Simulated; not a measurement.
A run of the program:

File input.yaml:

```yaml
crystal:
  lattice:
    - [4.1521, 0.0, 0.0]
    - [-2.07605, 3.5958240791, 0.0]
    - [0.0, 0.0, 5.6719]
  atoms:
    - { symbol: Te, position: [0.669435, 0.337275, 0.748934] }
    - { symbol: Te, position: [0.335467, 0.667464, 0.243508] }
    - { symbol: Pd, position: [0.015285, 0.011723, 0.508757] }
    - { symbol: Pd, position: [-0.013587, 0.004649, 0.000515] }
kpoints:
  mp_grid: { grid: [7, 7, 5] }
scf:
  occupations: { method: fermi_dirac, width: 0.05 }
hamiltonian:
  xc: pbe
  pseudopotentials: { kind: all_electron, lapw: { basis_error: 0.001 } }
output:
  forces: true
  stress: true
  eigenvalues: true
  populations: true
```

Potentials or basis: all-electron LAPW, scalar-relativistic.

Launch:

```console
$ dft run input.yaml --threads 2 --pin off --max-ram 6144MiB --backend cpu --events-out ev --progress --plain --runs-dir out
```

Hardware: 2 threads of Intel(R) Xeon(R) Processor @ 2.50GHz (Skylake/Cascade Lake), on a shared host.

**Question.** Estimate the wall time of this run.

**Answer.** Run time: 4.2 min on 2 threads of Intel(R) Xeon(R) Processor @ 2.50GHz (Skylake/Cascade Lake), with other jobs on the host, peak memory 1.3 GiB. Counts: scf iterations 8, plane waves 891, k points 123, bands 63.
